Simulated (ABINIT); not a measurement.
Input of an ABINIT 10.8.3 (patched build) run:

Contents of run.abi:

```
ndtset 2

pp_dirpath "./"
pseudos "Pt.LDA_PW-JTH.xml, S.LDA_PW-JTH.xml"

acell 3.49446173 3.49446173 6.11629389 Angstrom
rprim
     1.0000000000     0.0000000000     0.0000000000
     0.0000000000     1.0000000000     0.0000000000
     0.0000000000     0.0000000000     1.0000000000
ntypat 2
znucl 78 16
natom 4
typat 1 1 2 2
xred
     0.0000000000     0.5000000000     0.0000000000
     0.5000000000     0.0000000000     0.5000000000
     0.0000000000     0.0000000000     0.2500000000
     0.0000000000     0.0000000000     0.7500000000

ecut 544.227725 eV
pawecutdg 40.0

ixc 7

occopt 3
tsmear 0.00183747

nstep 100

iomode 3
prtwf 0
prteig 0
prtebands 0
enunit 1
prtden1 1

kptopt1 1
ngkpt1 8 8 5
nshiftk1 1
shiftk1 0.0 0.0 0.0
nband1 20
tolvrs1 1.0e-9

iscf2 -2
getden2 1
nband2 26
nbdbuf2 4
tolwfr2 1.0e-11
kptopt2 -7
ndivsm2 5
prteig2 1
kptbounds2
     0.0000000000     0.0000000000     0.0000000000
     0.0000000000     0.5000000000     0.0000000000
     0.5000000000     0.5000000000     0.0000000000
     0.0000000000     0.0000000000     0.0000000000
     0.0000000000     0.0000000000     0.5000000000
     0.0000000000     0.5000000000     0.5000000000
     0.5000000000     0.5000000000     0.5000000000
     0.0000000000     0.0000000000     0.5000000000
```

Potentials or basis: JTH PAW LDA v2.0.

Run with:

```bash
$ abinit run.abi > log 2>&1
```

Problem. Predict the band gap on the k mesh.

Solution. 0.26 eV, direct.

Problem. Predict the band gap along the path.

Solution. 0.26 eV, direct.

Problem. Predict the pressure.

Solution. -5.5 GPa.

Levels at the corners of the path, in eV from the valence-band top:
| point | band 12 | band 13 | band 14 | band 15 | band 16 | band 17 | band 18 | band 19 | band 20 | band 21 |
| --- | --- | --- | --- | --- | --- | --- | --- | --- | --- | --- |
| Γ | -2.18 | -2.14 | -1.95 | -1.84 | -1.47 | 3.34 | 3.34 | 3.42 | 5.09 | 6.91 |
| X | -2.35 | -2.10 | -0.95 | -0.43 | -0.36 | 1.23 | 2.56 | 2.68 | 4.83 | 7.20 |
| M | -2.38 | -2.38 | -1.89 | 0.00 | 0.00 | 0.26 | 1.22 | 4.12 | 5.71 | 5.71 |
| Γ | -2.18 | -2.14 | -1.95 | -1.84 | -1.47 | 3.34 | 3.34 | 3.42 | 5.09 | 6.91 |
| Z | -2.31 | -1.99 | -1.99 | -0.34 | -0.34 | 1.42 | 1.42 | 5.49 | 5.49 | 6.42 |
| R | -2.37 | -2.01 | -1.88 | -1.84 | -0.53 | 1.95 | 3.38 | 3.72 | 5.48 | 5.96 |
| A | -2.45 | -1.14 | -1.14 | -0.20 | -0.20 | 1.55 | 1.55 | 3.25 | 3.25 | 5.81 |
| Z | -2.31 | -1.99 | -1.99 | -0.34 | -0.34 | 1.42 | 1.42 | 5.49 | 5.49 | 6.42 |

Caveat: spin-orbit coupling is left out, which moves the levels of the heavy elements; the atomic spheres overlap. A hybrid or GW would open this gap; LDA tends to underestimate it.

A run of the LDA band structure behind this (4 atoms in its input) needed 2.1 min on one thread of Intel Xeon 6975P-C (Granite Rapids). The host was shared with other jobs.
